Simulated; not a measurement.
**Charge transition levels of the Co on the Ge site in GeSe2, term by term**

The calculation used DFT PBE, scalar-relativistic, plane waves, PAW. Run with 420 eV cutoff, 2×2×2 k-mesh, Gaussian smearing of 0.01 eV, collinear spin.

Host crystal, relaxed:

```yaml
crystal:
  lattice:
    - [-3.02121, 3.02121, 4.85142]
    - [3.02121, -3.02121, 4.85142]
    - [3.02121, 3.02121, -4.85142]
  atoms:
    - { symbol: Ge, position: [0.75000, 0.25000, 0.50000] }
    - { symbol: Ge, position: [0.00000, 0.00000, 0.00000] }
    - { symbol: Se, position: [0.64003, 0.62500, 0.51503] }
    - { symbol: Se, position: [0.37500, 0.89003, 0.01503] }
    - { symbol: Se, position: [0.87500, 0.35997, 0.98497] }
    - { symbol: Se, position: [0.10997, 0.12500, 0.48497] }
```

The Co on the Ge site was set at (0.750, 0.250, 0.500) of the host cell, in a supercell of 48 sites (1417 Å³), relaxed at fixed cell in each charge q. The host's Kohn–Sham gap is 1.61 eV and its static dielectric constant 10.5 (mean). For each charge: the supercell's free energy over the neutral one with q electrons exchanged at the valence band top, F(q) − F(0) + qE_v; the image-charge term; and the term that aligns the potential far from the defect with the host's.

```csv
q,F(q) − F(0) + qE_v (eV),image charge (eV),alignment (eV)
+1,-0.113,0.177,-0.058
0,0.000,0.000,0.000
-1,0.507,0.177,0.027
```

**Question.** Add the terms and find the levels between neighbouring charges, ε(q/q′) = [A(q′) − A(q)]/(q − q′), with and without the two corrections.

**Answer.** A(q): 0.006 eV for +1, 0.000 eV for 0, 0.711 eV for -1.
```json
{"level": "(+1/0)", "corrected (eV over E_v)": "-0.01", "uncorrected (eV)": "0.11"}
{"level": "(0/-1)", "corrected (eV over E_v)": "0.71", "uncorrected (eV)": "0.51"}
```

As a check, a point charge in a simple cubic cell of this volume has q²αe²/(2εL) = 0.174 q² eV (e² = 14.40 eV Å, α = 2.837, L = 11.23 Å); the shape of the real cell and the anisotropy of ε can change it somewhat. The term grows as q², so it pushes donor levels down and acceptor levels up.

**Question.** Which of these charges is lowest with the Fermi level at the valence band top, at mid-gap and at the conduction band bottom?

**Answer.** The line A(q) + qE_F that lies lowest gives the charge: 0 at E_F = 0.00 eV, -1 at E_F = 0.81 eV, -1 at E_F = 1.61 eV. (+1/0) falls outside this Kohn–Sham gap, so the change of charge isn't reached within it; the real gap is usually wider and may hold a localised level, while a level that comes from a carrier in the host's bands only marks the band edge and moves with it. In charge +1 the cell has partly filled levels, from a carrier spread over the host's bands, a defect level that the small cell broadens into a band, or a degenerate defect level that the symmetric start can't split, so the levels beside it are doubtful. In charge +1 the extra carrier may sit in the host's bands, sampled away from their edge; a term of -0.01 eV would put the level beside it at that edge (it also undoes corrections that don't apply to a spread carrier) and isn't included above. Charges beyond those computed could lie lower near the band edges.

**Question.** The neutral defect forms at 1.37 eV with atoms taken from and returned to the elements. What are the formation energies at those three Fermi levels, and what share of sites would hold the defect at 1200 K with E_F at mid-gap, if the host still stood at that temperature?

**Answer.** E_f = E_f(0) + A(q) + qE_F = 1.37, 1.28, 0.47 eV. In the dilute limit the share is exp(−E_f/k_BT) = exp(−1.280/0.1034) = 4.2×10⁻⁶, leaving out degeneracy and vibrational entropy. Both elements stand at their elemental potentials, a limit that the host or competing compounds often put out of reach. The small cell and the narrow Kohn–Sham gap leave errors of tenths of an eV or more, which change the share by orders of magnitude.

Cost: 4 runs of about 55 core-minutes in all, on AMD EPYC 9R45 (Zen 5) (shared hosts).